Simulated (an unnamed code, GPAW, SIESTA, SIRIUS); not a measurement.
## TiRh: programs and potentials compared

```
Rh Ti
1.0
     3.11520    0.00000    0.00000
     0.00000    3.11520    0.00000
     0.00000    0.00000    3.11520
Rh Ti
1 1
Direct
  0.00000 0.00000 0.00000
  0.50000 0.50000 0.50000
```

The cell comes from a database or a generator and needn't be the stable form of this composition.

Alike in all runs: task single point; functional PBEsol; k mesh 9 × 9 × 9; occupations fermi-dirac, width 0.05 eV; no spin polarisation; no spin-orbit coupling. Pressure is positive in compression and, in plane waves, holds the error of the finite cutoff.

```csv
program and potentials,plane-wave cutoff (eV),notes,pressure (GPa)
"GPAW, PAW data sets generated for this functional",600,13.5 valence electrons an atom on average,-7.18
"unnamed code, all-electron LAPW, scalar-relativistic",-,-,-7.99
"SIRIUS, PseudoDojo 0.4.1 PBEsol standard (scalar relativistic)",1202,14.5 valence electrons an atom on average,?
"SIESTA, files PseudoDojo sr-pbesol-0.4.1-standard, DZP (energy shift 0.003 Ry; two zetas on semicore shells)",-,atomic basis; 14.5 valence electrons an atom on average,-7.29
```

Question: Estimate from the other rows what the run with SIRIUS, PseudoDojo 0.4.1 PBEsol standard (scalar relativistic) gave.

Answer: Pressure -7.92 GPa. The other rows, which needn't bracket it: pressure -7.99 to -7.18.

Wall times with 2 atoms in the input: PBEsol single point in the unnamed code, 11 s, on one thread of Arm Neoverse V1 or Arm Neoverse V2. The times give a sense of scale. The hosts were shared, so the times are rough. The unnamed code was a development build.
